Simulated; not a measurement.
**Epitaxial strain in Ba$_{2}$N: moduli and critical thickness**

All numbers below come from DFT PBE+D3(BJ), scalar-relativistic, plane waves, PAW. Settings: 420 eV cutoff, 12×12×2 k-mesh, Gaussian smearing of 0.10 eV, no spin polarisation.

Starting point, cell and atoms relaxed:

```
CELL_PARAMETERS angstrom
3.96413 0.00000 0.00000
-1.98207 3.43304 0.00000
0.00000 0.00000 22.27173
ATOMIC_POSITIONS crystal
Ba 0.33333 0.66667 0.93295
Ba 0.00000 0.00000 0.73372
Ba 0.00000 0.00000 0.26628
Ba 0.66667 0.33333 0.06705
Ba 0.66667 0.33333 0.59961
Ba 0.33333 0.66667 0.40039
N 0.00000 0.00000 0.00000
N 0.66667 0.33333 0.33333
N 0.33333 0.66667 0.66667
```

The a-b plane is strained alike in both directions, as on a substrate, while c and the atoms relax within the symmetry that the strain leaves. Stress is positive in compression; energies are free energies at the smearing used, per atom. In a metal the modulus and the response of c depend on the k mesh and the smearing, and in simple metals such as Al they can be off by tens of per cent.

A cell with an odd number of electrons and no spin polarisation is a metal by construction and may be lower with spin.

```tsv
strain (%)	c (Å)	σ in plane (GPa)	ΔE (meV/atom)
-4.0	22.5445	2.89	22.70
-2.0	22.4170	1.34	5.42
+0.0	22.2717	-0.01	0.00
+2.0	22.1460	-1.22	5.31
```

Get the biaxial modulus twice, from the stresses and from the energies of the innermost pair.

From stress: M = −Δσ/Δε = (1.34 − (-1.22)) / 0.040 = 64 GPa. Two in-plane directions each store σε/2, so the energy density is Mε²: M = (mean ΔE)/(V ε²) = 5.37 meV / (33.677 Å³ × 0.020²) × 0.16022 GPa Å³/meV = 64 GPa. The two agree.

How does c respond, and up to what thickness can a film with 1 % or 2 % misfit stay coherent on a thick substrate?

c answers with ε_c = −0.30 ε. In an isotropic solid that ratio is 2ν/(1 − ν), so ν = r/(2 + r) = 0.13. A film of thickness h stores Mε²h per area, 6.4 mJ/m² per nm at 1 %. The Matthews–Blakeslee balance for pure edge misfit dislocations, h = b/(8πf(1 + ν)) × (ln(h/b) + 1), with b taken as the in-plane vector a = 3.96 Å, solved by iteration, gives 4.9 nm at f = 1 % and 1.7 nm at 2 %. This is an isotropic estimate in which the moduli cancel; the real Burgers vector, glide system, anisotropy and slow kinetics can shift it by a factor of a few, mostly upward.

Wall times with 9 atoms in the input, where recorded: PBE+D3(BJ) single point, 34 s; PBE+D3(BJ) cell relaxation (3 runs), 2.3 to 2.4 min each. They ran on one thread (processor not recorded). Each time covers all that its run computed. The program was a development build.
